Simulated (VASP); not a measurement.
Te2Pd (Merenskyite):

```
CELL_PARAMETERS angstrom
3.99303 0.00000 0.00000
-1.99652 3.45807 0.00000
0.00000 0.00000 4.96678
ATOMIC_POSITIONS crystal
Te 0.33333 0.66667 0.27243
Te 0.66667 0.33333 0.72757
Pd 0.00000 0.00000 0.00000
```

The cell isn't the ideal one: a relaxed cell with its volume scaled by 0.96.

| Property | Result |
| --- | --- |
| Program | VASP 6.6.1 |
| Task | relaxation of shape and atoms at fixed volume |
| Functional | PBE |
| Dispersion | D3(BJ) |
| Potentials or basis | VASP PAW PBE potentials, release 64 (Te, Pd) |
| Cutoff | 600 eV |
| k mesh | 12 × 12 × 7 |
| Occupations | methfessel-paxton, width 0.1 eV |
| Spin | no spin polarisation |

At the start: pressure 4.2 GPa; volume 22.86 Å³/atom.

Question: Where does the relaxation end?

Answer: Over 3 steps the energy falls by 2.4 meV/atom; space group P-3m1 (No. 164, to 0.05 Å).

The path:
| step | energy change (eV) | largest force (eV/Å) | pressure (GPa) |
| --- | --- | --- | --- |
| 1 | 0.0000 | 0.2632 | 4.16 |
| 2 | -0.0056 | 0.1208 | 3.70 |
| 3 | -0.0071 | 0.0072 | 3.32 |

Final structure:
```xyz
3
Lattice="4.0058 0.0000 0.0000 -2.0029 3.4691 0.0000 0.0000 0.0000 4.9352" Properties=species:S:1:pos:R:3 pbc="T T T"
Te    0.0000    2.3127    1.3684
Te    2.0029    1.1564    3.5668
Pd    0.0000    0.0000    0.0000
```

Caveat: pairwise dispersion overbinds metals, which lowers pressure and volume.

Run time: the PBE+D3(BJ) relaxation behind this (3 atoms in its input) needed 2.3 min of wall time on one MPI rank of Intel Xeon 6975P-C (Granite Rapids). The command was `mpirun -np 1 vasp_std > vasp.out`. The host was shared, so the time is rough.
